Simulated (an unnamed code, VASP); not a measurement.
**MgSb: VASP beside the unnamed code**

The input INCAR:

```
SYSTEM = MgSb
PREC = Accurate
ENCUT = 520
EDIFF = 1E-7
ISMEAR = 1
SIGMA = 0.1
LREAL = .False.
LASPH = .True.
NELM = 100
ALGO = Normal
ISIF = 2
LWAVE = .False.
LCHARG = .False.
GGA = PE
NBANDS = 10
```

The input KPOINTS:

```
regular mesh
0
Gamma
  7 7 7
  0 0 0
```

File POSCAR:

```
MgSb
1.0
    0.0000000000      2.9220021154      2.9220021154
    2.9220021154      0.0000000000      2.9220021154
    2.9220021154      2.9220021154      0.0000000000
Mg Sb
1 1
Direct
    0.0000000000      0.0000000000      0.0000000000
    0.5000000000      0.5000000000      0.5000000000
```

Input for the unnamed code:

```yaml
crystal:
  lattice:
    - [0.0, 2.9220021153610225, 2.9220021153610225]
    - [2.9220021153610225, 0.0, 2.9220021153610225]
    - [2.9220021153610225, 2.9220021153610225, 0.0]
  atoms:
    - { symbol: Mg, position: [0.0, 0.0, 0.0] }
    - { symbol: Sb, position: [0.5, 0.5, 0.5] }
basis:
  ecutwfc: 500.0
kpoints:
  mp_grid:
    grid: [7, 7, 7]
hamiltonian:
  xc: pbe
scf:
  occupations:
    method: cold
output:
  stress: true
```

The cell comes from a database or a generator and needn't be the stable form of this composition.

Alike in both runs: task single point; functional PBE; k mesh 7 × 7 × 7; no spin polarisation.

```csv
,VASP,unnamed code
version,VASP 6.6.1,unnamed code
potentials or method,"VASP PAW PBE potentials, release 64 (Mg, Sb)","plane waves, PAW"
plane-wave cutoff (eV),520,500
occupations,"methfessel-paxton of order 1, width 0.1 eV",cold
valence electrons in the cell,7,25
```

```tsv
	VASP	unnamed code	unnamed code less VASP
pressure (GPa)	2.6	2.6	0.00
```

The two sets of potentials don't hold the same shells in valence.

Spin-orbit coupling is left out, which matters for the levels of Sb.
